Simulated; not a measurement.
**How the vibrations of BePd change with volume**

Level of theory: DFT LDA, scalar-relativistic, plane waves, PAW. Cutoff 420 eV, 14×14×14 k-points (Γ-centred), Fermi-Dirac smearing of 0.15 eV. No spin polarisation. Phonons by linear response, acoustic sum rule imposed.

Relaxed structure:
```cif
data_structure
_symmetry_space_group_name_H-M 'Pm-3m'
_symmetry_Int_Tables_number 221
_cell_length_a 2.7735
_cell_length_b 2.7735
_cell_length_c 2.7735
_cell_angle_alpha 90.000
_cell_angle_beta 90.000
_cell_angle_gamma 90.000
_cell_volume 21.34
loop_
_atom_site_label
_atom_site_type_symbol
_atom_site_symmetry_multiplicity
_atom_site_Wyckoff_symbol
_atom_site_fract_x
_atom_site_fract_y
_atom_site_fract_z
_atom_site_occupancy
Be1 Be 1 a 0.00000 0.00000 0.00000 1
Pd1 Pd 1 b 0.50000 0.50000 0.50000 1
```

In a metal, frequencies depend on the k mesh and the smearing, soft modes most.

Cells at 0.98 and 1.02 times the equilibrium volume were relaxed in shape and atoms as far as symmetry leaves them free; γ = −d ln ν / d ln V, modes matched by rank.

Task: Give the optical frequencies at Γ (cm⁻¹) at the three volumes and the mode Grüneisen parameters.

Result:
```tsv
0.98 V	V	1.02 V	γ	degeneracy
402	385	368	2.16	3
```

Task: What pressures hold the two strained cells, and what bulk modulus follows?

Result: 4.35 GPa at 0.98 V and -3.89 GPa at 1.02 V, so B = −dP/d ln V ≈ 206 GPa.

Wall times, where recorded: LDA single point (2 runs, 2 atoms), 1.7 to 2.2 s each; LDA cell relaxation (2 atoms), 7.3 s; LDA phonon run (3 runs), 16 to 17 s each. They ran on one thread of Arm Neoverse V2. The times give a sense of scale, and aren't a controlled comparison. The hosts were shared with other jobs. The program was a development build.
